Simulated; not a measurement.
## ZrO2 with La replacing Zr: what each run costs

ZrO2 with La replacing Zr, cell charge -1. Cell: 24 atoms, space group Fm-3m, a = 7.199 Å, b = 7.199 Å, c = 7.199 Å, α = 60.00°, β = 60.00°, γ = 60.00°.

All runs are DFT with the program on 1 thread of Arm Neoverse V2 (aarch64; 8 cores open to the job, memory cap 2.5 GiB, no GPU), a shared host.

Q: Rank the runs by wall time, shortest first.
A. single point at relaxed positions, r2SCAN, 500 eV, 3×3×3 k-points, smearing 0.01 eV
B. relaxation of the ions, PBE, 420 eV, 3×3×3 k-points, smearing 0.01 eV
C. single point, PBE, 420 eV, 3×3×3 k-points, smearing 0.01 eV

A: C (21 s, 0.7 GiB), A (37 s, 1.3 GiB), B (53 s, 0.69 GiB).
